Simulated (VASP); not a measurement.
NbB2: relaxation of cell and atoms with revPBE+D3+U

The system is NbB2.

```
CELL_PARAMETERS angstrom
3.08600 0.00000 0.00000
-1.54300 2.67255 0.00000
0.00000 0.00000 3.30600
ATOMIC_POSITIONS crystal
Nb 0.00000 0.00000 0.00000
B 0.66667 0.33333 0.50000
B 0.33333 0.66667 0.50000
```

```
Program                : VASP 6.6.1
Task                   : relaxation of cell and atoms
Functional             : revPBE
Dispersion             : D3
Potentials or basis    : VASP PAW PBE potentials, release 54 (Nb_sv, B)
Cutoff                 : 600 eV
k mesh                 : 10 × 10 × 8
Occupations            : fermi-dirac, width 0.05 eV
Spin                   : collinear spin, ferromagnetic start
Starting moments       : [0.5, 0.0, 0.0] μB
Hubbard terms          : Nb d U = 1 eV, J = 0.5 eV
LDAUTYPE               : 2
Hund's J               : 0.5
Further INCAR settings : ALGO = Normal; EDIFF = 1e-06; IBRION = 2; EDIFFG = -0.01; NSW = 40; ISIF = 3
```

- Relaxed volume: 9.00 Å³/atom
- Relaxed cell: a = 3.075 Å, b = 3.075 Å, c = 3.296 Å, α = 90.00°, β = 90.00°, γ = 120.00°
- Space group after relaxing (to 0.05 Å): P6/mmm (No. 191)
- Energy gained by relaxing: 0.9 meV/atom
- Ionic steps: 3
- Pressure after relaxing: 0.0 GPa
- Band gap on the k mesh: none (metal or under the smearing width)
- Net moment: 0.00 μB per cell
- Valence electrons inside the program's atomic spheres: Nb 10.75; B 2.00
- Dispersion energy per atom: -0.576 eV

The path:
```csv
step,energy change (eV),largest force (eV/Å),pressure (GPa),volume (Å³)
1,0.0000,0.0000,-3.15,27.27
2,0.0036,0.0000,4.95,26.57
3,-0.0028,0.0000,0.00,26.99
```

Final structure:
```
CELL_PARAMETERS angstrom
3.07498 0.00000 0.00000
-1.53749 2.66301 0.00000
0.00000 0.00000 3.29551
ATOMIC_POSITIONS crystal
Nb 0.00000 0.00000 0.00000
B 0.66667 0.33333 0.50000
B 0.33333 0.66667 0.50000
```

Levels at points of the mesh, in eV from the Fermi level:
Spin up:
```csv
k point,band 5,band 6,band 7,band 8,band 9,band 10,band 11,band 12,band 13
"(0.00, 0.00, 0.00)",-14.51,-4.37,-4.37,-4.36,-3.22,1.35,1.35,3.24,3.24
"(0.50, 0.00, 0.00)",-10.69,-9.92,-5.32,-4.53,-4.30,0.38,1.74,2.72,3.33
"(0.00, 0.00, 0.50)",-12.12,-8.73,-1.99,-1.99,-1.75,-1.75,-1.16,-1.16,0.69
"(0.50, 0.00, 0.50)",-11.53,-8.29,-6.34,-5.91,-3.43,2.26,3.09,3.61,5.22
```
Spin down:
```
           k point  band 5  band 6  band 7  band 8  band 9  band 10  band 11  band 12  band 13
(0.00, 0.00, 0.00)  -14.51   -4.37   -4.37   -4.36   -3.22     1.35     1.35     3.24     3.24
(0.50, 0.00, 0.00)  -10.69   -9.92   -5.32   -4.53   -4.30     0.38     1.74     2.72     3.33
(0.00, 0.00, 0.50)  -12.12   -8.73   -1.99   -1.99   -1.75    -1.75    -1.16    -1.16     0.69
(0.50, 0.00, 0.50)  -11.53   -8.29   -6.34   -5.91   -3.43     2.26     3.09     3.61     5.22
```

Eigenvalues of the final occupation matrices:
| site | spin | trace | eigenvalues |
| --- | --- | --- | --- |
| site 1 d | 1 | 1.29 | 0.23 0.26 0.26 0.27 0.27 |
| site 1 d | 2 | 1.29 | 0.23 0.26 0.26 0.27 0.27 |

Run time: 2.8 min on 1 thread of Intel(R) Xeon(R) Platinum 8488C (Sapphire Rapids), on a shared host, peak memory 0.22 GiB.

Caveat: the PAW data sets were made with another functional, which shifts forces and pressure a little; pairwise dispersion overbinds metals, which lowers pressure and volume; the U is typed as a test and isn't derived for this compound. The state reached can hang on the start; a lower one may exist.
